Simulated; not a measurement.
H interstitial in BeTe

Theory: DFT PBE, scalar-relativistic, plane waves, PAW. Run with 420 eV cutoff, 2×2×2 k-mesh, shifted by half a step, Gaussian smearing of 0.01 eV, collinear spin in charge 0 alone.

Host crystal, relaxed:

```
CELL_PARAMETERS angstrom
3.99041 0.00000 0.00000
-1.99521 3.45580 0.00000
0.00000 0.00000 6.58570
ATOMIC_POSITIONS crystal
Be 0.66667 0.33333 0.50067
Be 0.33333 0.66667 0.00067
Te 0.66667 0.33333 0.87433
Te 0.33333 0.66667 0.37433
```

Supercell of 48 atoms, rows in host cell vectors: 0 2 1; -2 -2 1; 2 0 1. Atoms relax at the host's cell, keeping the symmetry that the supercell leaves at the site. The cell is small, so energies carry finite-size errors of tenths of an eV. The host's Kohn–Sham gap is 2.24 eV. Atoms are taken from and returned to the elements' standard states. Charged cells are corrected for image charges with the computed static dielectric tensor (mean 8.4) and aligned with the host's potential at far atoms (alignment terms reach 0.11 eV; the program doubts the alignment in some charges, where it is up to 0.11 eV). No band-filling term is added, and the Fermi level counts from the host's valence band top.

Spin-orbit coupling is left out, which matters for the bands and energies of heavy elements.

Defect: H interstitial set at (0.000, 0.000, 0.179) of the host cell. In charges +1, -1 some atom moved by up to 1.8 Å, so the relaxed defect can differ in kind from the start. Before relaxation its nearest neighbours are 3 Be at 2.58 Å, 3 Te at 2.64 Å, 3 Te at 3.05 Å.

```json
{"charge": "+1", "E_f at the valence band top (eV)": "2.15", "over the neutral state (eV)": "-0.05", "moment (μB)": "0.00", "largest move (Å)": "1.79", "atoms near the site": "3 Te at 2.30 Å, 3 Be at 2.43 Å"}
{"charge": "0", "E_f at the valence band top (eV)": "2.19", "over the neutral state (eV)": "0.00", "moment (μB)": "1.00", "largest move (Å)": "0.49", "atoms near the site": "3 Be at 2.35 Å, 3 Te at 2.79 Å, 3 Te at 2.92 Å"}
{"charge": "-1", "E_f at the valence band top (eV)": "2.28", "over the neutral state (eV)": "0.09", "moment (μB)": "0.00", "largest move (Å)": "0.81", "atoms near the site": "3 Be at 1.60 Å"}
```

Among the charges computed the stable one is +1 at the valence band top, changing to 0 at 0.05 eV, changing to -1 at 0.09 eV. Other sites of the defect weren't tried.

Cost: 4 runs of about 88 core-minutes in all, on Arm Neoverse V1 (shared hosts).